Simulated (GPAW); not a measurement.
# AlN (Fm-3m) in GPAW: further runs, part 2 of 2

GPAW 26.7.0. Earlier steps stand in the parts before.

## Step 4: Single point, TB-mBJ

run.py

```python
from ase import Atoms
from ase.dft.bandgap import bandgap
from ase.io import write
from gpaw import GPAW, PW

atoms = Atoms(['Al', 'N'],
              cell=[[0.0, 2.034518, 2.034518],
                    [2.034518, 0.0, 2.034518],
                    [2.034518, 2.034518, 0.0]],
              scaled_positions=[[0.5, 0.5, 0.5],
                                [0.0, 0.0, 0.0]],
              pbc=True)

calc = GPAW(mode=PW(800),
            xc='TB09',
            kpts={'size': (12, 12, 12), 'gamma': True},
            occupations={'name': 'fermi-dirac', 'width': 0.05},
            nbands=11,
            convergence={'density': 1e-05, 'energy': 1e-05},
            eigensolver='cg',
            maxiter=150,
            txt='gpaw.txt')
atoms.calc = calc
energy = atoms.get_potential_energy()
calc.write('gs.gpw')
write('result.traj', atoms)
print('Fermi level:', round(calc.get_fermi_level(), 4), 'eV')
print(f'Gap: {bandgap(calc)[0]:.4f} eV, direct: {bandgap(calc, direct=True)[0]:.4f} eV')
```

Potentials or basis: GPAW PAW data sets for LDA (gpaw-data 1.2.1), pw.

On the command line:

```
$ OMP_NUM_THREADS=1 python run.py
```

gpaw.txt:

```text
___ ___ ___ _ _ _
 |   |   |_  | | | |
 | | | | | . | | | |
 |__ |  _|___|_____|  26.7.0
 |___|_|

Input parameters:
  convergence: {density: 1e-05,
                energy: 1e-05}
  eigensolver: cg
  kpts: {gamma: True,
         size: (12, 12, 12)}
  maxiter: 150
  mode: {ecut: 800.0,
         name: pw}
  nbands: 11
  occupations: {name: fermi-dirac,
                width: 0.05}
  xc: TB09

System changes: positions, numbers, cell, pbc, initial_charges, initial_magmoms

Initialize ...

species:
  Al:
    name:    Aluminium
    Z:       13.0
    valence: 3
    core:    10
    charge:  0.0  # [|e|]
    compensation charges:
      type: gauss
      rc: 0.34  # [Å]
      lmax: 2
    cutoffs:
      filter: 1.91  # [Å]
      core: 2.36  # [Å]
    projectors
    | kind |    occ | energy [eV] | rcut [Å] |
    |------|--------|-------------|----------|
    |   3s |  2.000 |      -7.830 |    1.085 |
    |   3p |  1.000 |      -2.783 |    1.085 |
    |    s |        |      19.382 |    1.085 |
    |    p |        |      24.428 |    1.085 |
    |    d |        |       0.000 |    1.085 |

    Using partial waves for Al as LCAO basis

  N:
    name:    Nitrogen
    Z:       7.0
    valence: 5
    core:    2
    charge:  0.0  # [|e|]
    compensation charges:
      type: gauss
      rc: 0.18  # [Å]
      lmax: 2
    cutoffs:
      filter: 1.11  # [Å]
      core: 0.96  # [Å]
    projectors
    | kind |    occ | energy [eV] | rcut [Å] |
    |------|--------|-------------|----------|
    |   2s |  2.000 |     -18.420 |    0.603 |
    |   2p |  3.000 |      -7.237 |    0.529 |
    |    s |        |       8.791 |    0.603 |
    |    p |        |      19.974 |    0.529 |
    |    d |        |       0.000 |    0.577 |

    Using partial waves for N as LCAO basis

Reference energy: -8049.295751  # eV

Spin-paired calculation

Convergence criteria:
 Maximum [total energy] change in last 3 cyles: 1e-05 eV / valence electron
 Maximum integral of absolute [dens]ity change: 1e-05 electrons / valence electron
 Maximum integral of absolute [eigenst]ate change: 4e-08 eV^2 / valence electron
 Maximum number of scf [iter]ations: 150
 (Square brackets indicate name in SCF output, whereas a 'c' in
 the SCF output indicates the quantity has converged.)

Symmetries present (total): 48

  ( 1  0  0)  ( 1  0  0)  ( 1  0  0)  ( 1  0  0)  ( 1  0 -1)  ( 1  0 -1)
  ( 1  0 -1)  ( 1 -1  0)  ( 0  1  0)  ( 0  0  1)  ( 1  0  0)  ( 1 -1  0)
  ( 1 -1  0)  ( 1  0 -1)  ( 0  0  1)  ( 0  1  0)  ( 1 -1  0)  ( 1  0  0)

  ( 1  0 -1)  ( 1  0 -1)  ( 1 -1  0)  ( 1 -1  0)  ( 1 -1  0)  ( 1 -1  0)
  ( 0  1 -1)  ( 0  0 -1)  ( 1  0  0)  ( 1  0 -1)  ( 0 -1  1)  ( 0 -1  0)
  ( 0  0 -1)  ( 0  1 -1)  ( 1  0 -1)  ( 1  0  0)  ( 0 -1  0)  ( 0 -1  1)

  ( 0  1  0)  ( 0  1  0)  ( 0  1  0)  ( 0  1  0)  ( 0  1 -1)  ( 0  1 -1)
  ( 1  0  0)  ( 0  1 -1)  ( 0  0  1)  (-1  1  0)  ( 1  0 -1)  ( 0  1  0)
  ( 0  0  1)  (-1  1  0)  ( 1  0  0)  ( 0  1 -1)  ( 0  0 -1)  (-1  1  0)

  ( 0  1 -1)  ( 0  1 -1)  ( 0  0  1)  ( 0  0  1)  ( 0  0  1)  ( 0  0  1)
  ( 0  0 -1)  (-1  1  0)  ( 1  0  0)  ( 0  1  0)  ( 0 -1  1)  (-1  0  1)
  ( 1  0 -1)  ( 0  1  0)  ( 0  1  0)  ( 1  0  0)  (-1  0  1)  ( 0 -1  1)

  ( 0  0 -1)  ( 0  0 -1)  ( 0  0 -1)  ( 0  0 -1)  ( 0 -1  1)  ( 0 -1  1)
  ( 1  0 -1)  ( 0  1 -1)  ( 0 -1  0)  (-1  0  0)  ( 1 -1  0)  ( 0  0  1)
  ( 0  1 -1)  ( 1  0 -1)  (-1  0  0)  ( 0 -1  0)  ( 0 -1  0)  (-1  0  1)

  ( 0 -1  1)  ( 0 -1  1)  ( 0 -1  0)  ( 0 -1  0)  ( 0 -1  0)  ( 0 -1  0)
  ( 0 -1  0)  (-1  0  1)  ( 1 -1  0)  ( 0  0 -1)  ( 0 -1  1)  (-1  0  0)
  ( 1 -1  0)  ( 0  0  1)  ( 0 -1  1)  (-1  0  0)  ( 1 -1  0)  ( 0  0 -1)

  (-1  1  0)  (-1  1  0)  (-1  1  0)  (-1  1  0)  (-1  0  1)  (-1  0  1)
  ( 0  1  0)  ( 0  1 -1)  (-1  0  1)  (-1  0  0)  ( 0  0  1)  ( 0 -1  1)
  ( 0  1 -1)  ( 0  1  0)  (-1  0  0)  (-1  0  1)  ( 0 -1  1)  ( 0  0  1)

  (-1  0  1)  (-1  0  1)  (-1  0  0)  (-1  0  0)  (-1  0  0)  (-1  0  0)
  (-1  1  0)  (-1  0  0)  ( 0  0 -1)  ( 0 -1  0)  (-1  1  0)  (-1  0  1)
  (-1  0  0)  (-1  1  0)  ( 0 -1  0)  ( 0  0 -1)  (-1  0  1)  (-1  1  0)

1728 k-points: 12 x 12 x 12 Monkhorst-Pack grid + [1/24,1/24,1/24]
72 k-points in the irreducible part of the Brillouin zone
       k-points in crystal coordinates                weights
   0:    -0.00000000   -0.00000000   -0.00000000          1/1728
   1:     0.08333333    0.08333333   -0.00000000          6/1728
   2:     0.08333333    0.08333333    0.08333333          8/1728
   3:     0.16666667    0.08333333    0.08333333         12/1728
   4:     0.16666667    0.16666667   -0.00000000          6/1728
   5:     0.16666667    0.16666667    0.08333333         24/1728
   6:     0.16666667    0.16666667    0.16666667          8/1728
   7:     0.25000000    0.16666667    0.08333333         24/1728
   8:     0.25000000    0.16666667    0.16666667         24/1728
   9:     0.25000000    0.25000000   -0.00000000          6/1728
          ...
  71:     0.50000000    0.50000000    0.50000000          4/1728

Wave functions: Plane wave expansion
  Cutoff energy: 800.000 eV
  Number of coefficients (min, max): 846, 893
  Pulay-stress correction: 0.000000 eV/Ang^3 (de/decut=0.000000)
  Using FFTW library
  ScaLapack parameters: grid=1x1, blocksize=None
  Wavefunction extrapolation:
    Improved wavefunction reuse through dual PAW basis

Occupation numbers: Fermi-Dirac:
  width: 0.0500  # eV

Eigensolver
   CG(niter=4, rtol=3.0e-01)

Densities:
  Coarse grid: 20*20*20 grid
  Fine grid: 40*40*40 grid
  Total Charge: 0.000000

Density mixing:
  Method: separate
  Backend: msr1
  Linear mixing parameter: 0.05
  old densities: 10
  Width of damping distribution: 1.1
  Damping of long wavelength oscillations: 20

Hamiltonian:
  XC and Coulomb potentials evaluated on a 40*40*40 grid
  Using the TB09 Exchange-Correlation functional
  External potential:
    NoExternalPotential

XC parameters: TB09 with 2 nearest neighbor stencil

Number of atoms: 2
Number of atomic orbitals: 8
Number of bands in calculation: 11
Number of valence electrons: 8
Bands to converge: occupied

... initialized

Initializing position-dependent things.

Density initialized from atomic densities
Creating initial wave functions:
  8 bands from LCAO basis set
  3 bands from random numbers

              Al

       N

Atomic positions and initial magnetic moments

Positions:
   0 Al     2.034518    2.034518    2.034518    ( 0.0000,  0.0000,  0.0000)
   1 N      0.000000    0.000000    0.000000    ( 0.0000,  0.0000,  0.0000)

Unit cell:
           periodic     x           y           z      points  spacing
  1. axis:    yes    0.000000    2.034518    2.034518    20     0.1175
  2. axis:    yes    2.034518    0.000000    2.034518    20     0.1175
  3. axis:    yes    2.034518    2.034518    0.000000    20     0.1175

  Lengths:   2.877243   2.877243   2.877243
  Angles:   60.000000  60.000000  60.000000

Effective grid spacing dv^(1/3) = 0.1282

iter:   1   635.148239
iter:   2   642.335953   +1.38  -0.47
iter:   3   640.122688   +0.54  -0.89
iter:   4   642.269760   -0.33  -0.81
iter:   5   643.553497   -0.40  -0.88
iter:   6   645.957874   -0.40  -1.00
iter:   7   649.455265   -0.16  -1.29
iter:   8   648.907800   -0.69  -1.23
iter:   9   647.617013   -0.99  -1.55
iter:  10   647.609702   -2.15  -1.65
iter:  11   647.532250   -2.30  -1.73
[... 11 lines left out ...]
iter:  23   646.625394   -3.33  -2.92
iter:  24   646.650639   -3.62  -3.15
iter:  25   646.663434   -4.16  -3.23
iter:  26   646.658524   -5.07  -3.88
iter:  27   646.660665   -5.44  -3.80
iter:  28   646.665634   -5.30  -3.72
iter:  29   646.671609   -5.27  -3.73
iter:  30   646.671496   -5.96  -4.72
iter:  31   646.672322   -6.75  -4.64
iter:  32   646.671883   -6.98  -4.98
iter:  33   646.672277   -7.48c -4.91
iter:  34   646.672684   -7.25  -4.83
iter:  35   646.673211   -7.43c -4.71
iter:  36   646.673233   -7.88c -5.63c
iter:  37   646.673516   -8.21c -5.56c
iter:  38   646.673270   -8.16c -5.48c
iter:  39   646.673600   -8.14c -5.40c
iter:  40   646.673275   -8.04c -5.32c
iter:  41   646.673485   -8.08c -5.24c
iter:  42   646.673368   -8.36c -5.44c
iter:  43   646.673493   -8.80c -5.28c
iter:  44   646.673431   -9.04c -5.81c
iter:  45   646.673493c  -8.90c -5.65c

Converged after 45 iterations.

Dipole moment: (0.000000, -0.000000, -0.000000) |e|*Ang

Energy contributions relative to reference atoms: (reference = -8049.295751)

Kinetic:         -4.585316
Potential:       +8.625589
External:        +0.000000
XC:            +642.684085
Entropy (-ST):   -0.000000
Local:           -0.050864
SIC:             +0.000000
--------------------------
Free energy:   +646.673493
Extrapolated:  +646.673493

Showing only first 2 kpts
 Kpt  Band  Eigenvalues  Occupancy
  0     2      9.70498    2.00000
  0     3      9.70500    2.00000
  0     4     16.30244    0.00000
  0     5     22.92288    0.00000

  1     2      9.46368    2.00000
  1     3      9.46369    2.00000
  1     4     16.94048    0.00000
  1     5     21.86465    0.00000

Fermi level: 12.07167

Gap: 5.909 eV
Transition (v -> c):
  (s=0, k=0, n=3, [-0.00, -0.00, -0.00]) -> (s=0, k=65, n=4, [0.50, 0.50, -0.00])
Direct/indirect transitions are different
Direct gap: 6.597 eV
Transition at: (s=0, k=0, n=3, [-0.00, -0.00, -0.00])
Writing to gs.gpw (mode='')
```

Wall time 40 s (1 thread of Arm Neoverse V2, shared host); peak memory 0.2 GiB.

Results:

```
Band gap on the k mesh : 5.91 eV, indirect (least direct gap 6.60 eV)
```

Caveat: a model potential gives levels but no total energy.

## Step 5: Summary

```csv
task,level,potentials or basis,k mesh,band path,band points,gap on the mesh (eV)
band structure,r2SCAN,"GPAW PAW data sets (gpaw-data 1.2.1), pw",11 × 11 × 11,"GXWKGLUWLK,UX",80,5.39
equation of state,r2SCAN,"GPAW PAW data sets (gpaw-data 1.2.1), pw",11 × 11 × 11,-,-,-
single point,TB-mBJ,"GPAW PAW data sets for LDA (gpaw-data 1.2.1), pw",12 × 12 × 12,-,-,5.91
```

Alike in all rows: no spin polarisation; cell as given; cutoff (eV) 800; smearing fermi-dirac 0.05 eV.

Caveats: the mesh misses the band edges, which the band path finds closer together (some runs); a model potential gives levels but no total energy (some runs).

Total energies depend on the potentials used, so only differences within one code and one set of settings carry meaning.
